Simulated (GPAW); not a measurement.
Crystal: AlPt.

```
CELL_PARAMETERS angstrom
3.09155 0.00000 0.00000
0.00000 3.09155 0.00000
0.00000 0.00000 3.09155
ATOMIC_POSITIONS crystal
Pt 0.50000 0.50000 0.50000
Al 0.00000 0.00000 0.00000
```

Measurements of this composition are mostly on another form, of space group No. 198.

```yaml
Program: GPAW 26.7.0
Task: relaxation of cell and atoms
Functional: PBEsol
Potentials_or_basis: PAW data sets generated in the run's folder for this functional
Cutoff: 600 eV
Basis: pw
k_mesh: 9 × 9 × 9
Occupations: fermi-dirac, width 0.05 eV
Spin: no spin polarisation
```

At the start: pressure -5.2 GPa; volume 14.77 Å³/atom.

**Question.** Where does the relaxation end?

**Answer.** Over 3 steps the energy falls by 6.7 meV/atom and the volume is 14.36 Å³/atom (-2.8 %); space group Pm-3m (No. 221, to 0.05 Å).

Step by step:
| step | energy change (eV) | largest force (eV/Å) | pressure (GPa) | volume (Å³) |
| --- | --- | --- | --- | --- |
| 1 | 0.0000 | 0.0000 | -5.20 | 29.55 |
| 2 | -0.0081 | 0.0000 | -3.35 | 29.25 |
| 3 | -0.0134 | 0.0000 | 0.14 | 28.72 |

Final structure:
```
Pt Al
1.0
     3.06248    0.00000    0.00000
     0.00000    3.06248    0.00000
     0.00000    0.00000    3.06248
Pt Al
1 1
Cartesian
  1.5312 1.5312 1.5312
  0.0000 0.0000 0.0000
```

Caveat: the real-space grid changes only in steps as the cell moves.

The PBEsol cell relaxation behind this (2 atoms in its input) took 23 s on one thread of Intel Xeon 6975P-C (Granite Rapids). The host was shared, so the time is rough.
